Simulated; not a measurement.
# TiPt: equation of state, part 2 of 2

Aim: scale the cell of TiPt up and down at fixed shape and fractional positions, and get the equilibrium volume and bulk modulus with LAPW, PAW and all-electron datasets made for the crystal.

DFT PBE; a database cell (COD). «Crystal datasets» are all-electron PAW datasets made for this crystal.

## (7) Volume × 1.02, LAPW

input.yaml

```yaml
crystal:
  lattice:
    - [3.2131396889, 0.0, 0.0]
    - [0.0, 3.2131396889, 0.0]
    - [0.0, 0.0, 3.2131396889]
  atoms:
    - { symbol: Ti, position: [0.5, 0.5, 0.5] }
    - { symbol: Pt, position: [0.0, 0.0, 0.0] }
kpoints:
  mp_grid: { grid: [10, 10, 10] }
scf:
  occupations: { method: fermi_dirac, width: 0.05 }
hamiltonian:
  xc: pbe
  pseudopotentials: { kind: all_electron, lapw: { basis_error: 0.001 } }
output:
  forces: true
  stress: true
  eigenvalues: true
```

The log of the run, cut to the lines that bear on the results:

```text
LAPW: plane waves up to 8.115 Å⁻¹, error target 1.0e-3 eV per atom; small_component_spin mean_spin; Ti in spheres of 1.351 Å, 12 of its electrons in bands, Dirac shells []; Pt in spheres of 1.431 Å, 42 of its electrons in bands, Dirac shells []
[...]
Pseudopotentials: kind: all_electron
Pseudopotential: Ti, LAPW, valence charge 12, Koelling and Harmon's equation, gaussian nucleus
Pseudopotential: Pt, LAPW, valence charge 42, Koelling and Harmon's equation, gaussian nucleus
Functional definition: PBE
[...]
Crystal: 2 atoms, lattice volume = 33.173 Å³
Basis set: ecut = 250.89489412531947 eV, 305 PW (Γ), exchange–correlation at level 2
Bands: 33, of which v1, the nominal top of the filled ones, is band 27 counted from 1 (26 counted from 0)
Symmetry: 48 space group operations
Space group: Pm-3m (ITA 221), of the structure as read, at distance tolerance 3.2e-5 Å
k-points: 56 of 1000
[...]
SCF iter   1: F=—  HF=-524193.139666 eV  |F-HF|=—  |Δ(HF+E_count)|=         —  Δρ=4.30e-2  dr2=7.30e-1  ethr=1.35e-3  ⟨swp⟩=2.0  Hψ=11940  notcnv=0
[...]
SCF iter  10: F=-524192.217277 eV  HF=-524192.217277 eV  |F-HF|=8.13e-8  |Δ(HF+E_count)|=   3.88e-8  Δρ=7.26e-6  dr2=1.82e-8  ethr=3.10e-10  ⟨swp⟩=2.0  Hψ=5500  notcnv=0
[...]
SCF converged after 10 iterations
Free energy (F): -524192.217277 eV
[...]
E sigma→0 (E₀):  -524192.206728 eV
Entropy (-TS):   -0.021098 eV (-10.549 meV/atom)
Fermi energy:    20.607649 eV
[...]
--- Forces (eV/Å), atoms counted from 1 ---
  atom   1  Ti    -0.00000000    -0.00000000     0.00000000
  atom   2  Pt    -0.00000000     0.00000000     0.00000000
[...]
--- Stress (GPa, compression-positive) ---
       -5.254556      -0.000000       0.000000
       -0.000000      -5.254556       0.000000
        0.000000       0.000000      -5.254556
  P = ⅓ Tr σ = -5.2546 GPa (-52.546 kbar)
--- Band table (eV; the first three rows and the last of 56) ---
[...]
```

Wall time 23 s (1 thread, shared host).

In short: pressure -5.25 GPa; no gap.

## (8) Volume × 1.02, PAW

Changes to input.yaml since step 7:

```diff
@@ -14,3 +14,3 @@
   xc: pbe
-  pseudopotentials: { kind: all_electron, lapw: { basis_error: 0.001 } }
+  pseudopotentials: { kind: paw }
 output:
@@ -19 +19,2 @@
   eigenvalues: true
+  efg: { contact_densities: true }
```

The log of the run, cut to the lines that bear on the results:

```text
Pt: output.efg is read without spin–orbit coupling, which moves field gradients at and beside such atoms by some per cent and up to a factor of two; PAW files take it under magnetization.noncollinear and magnetization.spin_orbit
[...]
[... 4 set-up lines as earlier in the session ...]
[...]
Crystal: 2 atoms, lattice volume = 33.173 Å³
Basis set: ecut = 420 eV, 619 PW (Γ), exchange–correlation on 48×48×48 points (8 copies of the dense FFT grid, shifted against one another)
Bands: 19, of which v1, the nominal top of the filled ones, is band 15 counted from 1 (14 counted from 0)
[... 2 set-up lines as earlier in the session ...]
k-points: 56 of 1000
[...]
  atom   2  Pt    -0.00000000     0.00000000    -0.00000000
[...]
--- Stress (GPa, compression-positive) ---
       -5.240445       0.000000       0.000000
        0.000000      -5.240445       0.000000
        0.000000       0.000000      -5.240445
  P = ⅓ Tr σ = -5.2404 GPa (-52.404 kbar)
--- PAW observables at the nuclei: V_zz in 10²¹ V/m², potentials from the cell's mean, atoms counted from 1 ---
  atom   1  Ti V_zz =    +0.000000   η = 0.0000   by run symmetry: forbidden
            electrostatic potential = -2537.030420 V   contact ρ = 56787.492790 e/Å³
  atom   2  Pt V_zz =    +0.000000   η = 0.0000   by run symmetry: forbidden
            electrostatic potential = -16120.694370 V   contact ρ = 12084704.751366 e/Å³
--- Band table (eV; the first three rows and the last of 56) ---
  k-point 0: bands = ["-80.7846", "-39.7741", "-34.9778", "-34.9778", "-34.9778", "-15.9333", "-15.9333", "-15.9333", "9.4414", "12.5163", "12.5163", "15.0270", "15.0270", "15.0270", "18.5105", "18.5105", "20.0148", "20.0148", "20.0148"]
[...]
```

Wall time 4.3 s (1 thread, shared host).

This run gives: pressure -5.24 GPa; no gap.

## (9) Volume × 1.04, LAPW

input.yaml

```yaml
crystal:
  lattice:
    - [3.234004817, 0.0, 0.0]
    - [0.0, 3.234004817, 0.0]
    - [0.0, 0.0, 3.234004817]
  atoms:
    - { symbol: Ti, position: [0.5, 0.5, 0.5] }
    - { symbol: Pt, position: [0.0, 0.0, 0.0] }
kpoints:
  mp_grid: { grid: [10, 10, 10] }
scf:
  occupations: { method: fermi_dirac, width: 0.05 }
hamiltonian:
  xc: pbe
  pseudopotentials: { kind: all_electron, lapw: { basis_error: 0.001 } }
output:
  forces: true
  stress: true
  eigenvalues: true
```

The log of the run, cut to the lines that bear on the results:

```text
LAPW: plane waves up to 8.057 Å⁻¹, error target 1.0e-3 eV per atom; small_component_spin mean_spin; Ti in spheres of 1.361 Å, 12 of its electrons in bands, Dirac shells []; Pt in spheres of 1.440 Å, 42 of its electrons in bands, Dirac shells []
[...]
[... 4 set-up lines as earlier in the session ...]
[...]
Crystal: 2 atoms, lattice volume = 33.824 Å³
Basis set: ecut = 247.3228557964723 eV, 305 PW (Γ), exchange–correlation at level 2
Bands: 33, of which v1, the nominal top of the filled ones, is band 27 counted from 1 (26 counted from 0)
[... 2 set-up lines as earlier in the session ...]
k-points: 56 of 1000
[...]
SCF iter   1: F=—  HF=-524193.093540 eV  |F-HF|=—  |Δ(HF+E_count)|=         —  Δρ=4.08e-2  dr2=6.46e-1  ethr=1.20e-3  ⟨swp⟩=2.1  Hψ=11941  notcnv=0
[...]
SCF iter  11: F=-524192.189838 eV  HF=-524192.189838 eV  |F-HF|=3.00e-8  |Δ(HF+E_count)|=   1.82e-7  Δρ=5.69e-6  dr2=2.15e-8  ethr=3.21e-10  ⟨swp⟩=2.0  Hψ=5507  notcnv=0
[...]
SCF converged after 11 iterations
Free energy (F): -524192.189838 eV
[...]
E sigma→0 (E₀):  -524192.179150 eV
Entropy (-TS):   -0.021377 eV (-10.689 meV/atom)
Fermi energy:    20.126675 eV
[...]
--- Forces (eV/Å), atoms counted from 1 ---
  atom   1  Ti    -0.00000000     0.00000000    -0.00000000
  atom   2  Pt    -0.00000000    -0.00000000    -0.00000000
[...]
--- Stress (GPa, compression-positive) ---
       -8.201238       0.000000       0.000000
        0.000000      -8.201238       0.000000
        0.000000       0.000000      -8.201238
  P = ⅓ Tr σ = -8.2012 GPa (-82.012 kbar)
--- Band table (eV; the first three rows and the last of 56) ---
[...]
```

Run time: 24 s. Hardware: 1 thread, shared host.

In short: pressure -8.20 GPa; no gap.

## (10) Volume × 1.04, PAW

Changes to input.yaml since step 9:

```diff
@@ -14,3 +14,3 @@
   xc: pbe
-  pseudopotentials: { kind: all_electron, lapw: { basis_error: 0.001 } }
+  pseudopotentials: { kind: paw }
 output:
@@ -19 +19,2 @@
   eigenvalues: true
+  efg: { contact_densities: true }
```

The log of the run, cut to the lines that bear on the results:

```text
Pt: output.efg is read without spin–orbit coupling, which moves field gradients at and beside such atoms by some per cent and up to a factor of two; PAW files take it under magnetization.noncollinear and magnetization.spin_orbit
[...]
[... 4 set-up lines as earlier in the session ...]
[...]
Crystal: 2 atoms, lattice volume = 33.824 Å³
Basis set: ecut = 420 eV, 691 PW (Γ), exchange–correlation on 48×48×48 points (8 copies of the dense FFT grid, shifted against one another)
Bands: 19, of which v1, the nominal top of the filled ones, is band 15 counted from 1 (14 counted from 0)
[... 2 set-up lines as earlier in the session ...]
k-points: 56 of 1000
[...]
  atom   2  Pt    -0.00000000     0.00000000    -0.00000000
[...]
--- Stress (GPa, compression-positive) ---
       -8.190006       0.000000       0.000000
        0.000000      -8.190006       0.000000
        0.000000       0.000000      -8.190006
  P = ⅓ Tr σ = -8.1900 GPa (-81.900 kbar)
--- PAW observables at the nuclei: V_zz in 10²¹ V/m², potentials from the cell's mean, atoms counted from 1 ---
  atom   1  Ti V_zz =    -0.000000   η = 0.0000   by run symmetry: forbidden
            electrostatic potential = -2536.480009 V   contact ρ = 56787.269745 e/Å³
  atom   2  Pt V_zz =    -0.000000   η = 0.0000   by run symmetry: forbidden
            electrostatic potential = -16120.248864 V   contact ρ = 12084694.559833 e/Å³
--- Band table (eV; the first three rows and the last of 56) ---
  k-point 0: bands = ["-81.1559", "-40.2381", "-35.3474", "-35.3474", "-35.3474", "-16.3968", "-16.3968", "-16.3968", "9.1392", "12.2289", "12.2289", "14.6595", "14.6595", "14.6595", "18.0635", "18.0635", "19.5218", "19.5218", "19.5218"]
[...]
```

Run time: 4.4 s. Hardware: 1 thread, shared host.

Result: pressure -8.19 GPa; no gap.

## (11) Volume × 1.04, crystal datasets

Changes to input.yaml since step 10:

```diff
@@ -14,3 +14,3 @@
   xc: pbe
-  pseudopotentials: { kind: paw }
+  pseudopotentials: { kind: all_electron, datasets: crystal }
 output:
```

The log of the run, cut to the lines that bear on the results:

```text
[...]
band count auto-derived: 13 (N_el = 14.0; filled up to band 7; 11 by the electrons, moments and atoms)
Pt: output.efg is read without spin–orbit coupling, which moves field gradients at and beside such atoms by some per cent and up to a factor of two; PAW files take it under magnetization.noncollinear and magnetization.spin_orbit
[...]
[... 1 set-up line as earlier in the session ...]
Pseudopotential: Ti, paw, valence charge 12, recommended cutoff 260 eV (normal), Koelling and Harmon's equation, gaussian nucleus
Pseudopotential: Pt, paw, valence charge 18, recommended cutoff 260 eV (normal), Koelling and Harmon's equation, gaussian nucleus
[... 1 set-up line as earlier in the session ...]
[...]
Crystal: 2 atoms, lattice volume = 33.824 Å³
Basis set: ecut = 260 eV, 341 PW (Γ), exchange–correlation on 36×36×36 points (8 copies of the dense FFT grid, shifted against one another)
[...]
  atom   1  Ti     0.00000000    -0.00000000    -0.00000000
  atom   2  Pt     0.00000000    -0.00000000    -0.00000000
[...]
--- Stress (GPa, compression-positive) ---
       -8.198463       0.000000       0.000000
        0.000000      -8.198463       0.000000
        0.000000       0.000000      -8.198463
  P = ⅓ Tr σ = -8.1985 GPa (-81.985 kbar)
  It holds what live shells' own plane waves past their cutoff add
--- PAW observables at the nuclei: V_zz in 10²¹ V/m², potentials from the cell's mean, atoms counted from 1 ---
  atom   1  Ti V_zz =    +0.000000   η = 0.0000   by run symmetry: forbidden
            electrostatic potential = -2536.384864 V   contact ρ = 56834.693480 e/Å³
  atom   2  Pt V_zz =    -0.000000   η = 0.0000   by run symmetry: forbidden
            electrostatic potential = -16120.349811 V   contact ρ = 12077763.800168 e/Å³
--- Band table (eV; the first three rows and the last of 56) ---
  k-point 0: bands = ["11.7984", "14.8885", "14.8885", "17.3208", "17.3208", "17.3208", "20.7241", "20.7241", "22.1821", "22.1821", "22.1821"]
[...]
```

It took 9.2 s on 1 thread, shared host.

Read from it: pressure -8.20 GPa; no gap.

## (12) All volumes together

The rows at scale 1 come from earlier runs of the unscaled cell with the same settings.

```
          method  volume (Å³/atom)  F above the lowest (meV/atom)  pressure (GPa)
            LAPW            15.611                            7.7            5.87
            LAPW            15.936                            0.0            1.74
            LAPW            16.261                            0.3           -1.95
            LAPW            16.587                            7.7           -5.25
            LAPW            16.912                           21.4           -8.20
             PAW            15.611                            7.7            5.90
             PAW            15.936                            0.0            1.76
             PAW            16.261                            0.2           -1.94
             PAW            16.587                            7.6           -5.24
             PAW            16.912                           21.3           -8.19
crystal datasets            15.611                              –            5.88
crystal datasets            16.261                              –           -1.95
crystal datasets            16.912                              –           -8.20
```

## (13) What came out

What follows sums up all 2 parts.

```
                      quantity           value
     equilibrium volume (LAPW)  16.085 Å³/atom
           bulk modulus (LAPW)         183 GPa
its pressure derivative (LAPW)             4.6
      equilibrium volume (PAW)  16.086 Å³/atom
            bulk modulus (PAW)         184 GPa
 its pressure derivative (PAW)             4.6
```

In words: By LAPW, the pressure vanishes at 16.08 Å³/atom (-1.1 % from the starting cell) and the bulk modulus there is 183 GPa (Birch-Murnaghan, third order). PAW's volume lies +0.01 % and its modulus less than 0.1 % from LAPW's. No thermal or zero-point expansion is included. Spin-orbit coupling is left out, though the cell holds Pt; in elements this heavy it can shift bands and gaps by tenths of an eV.
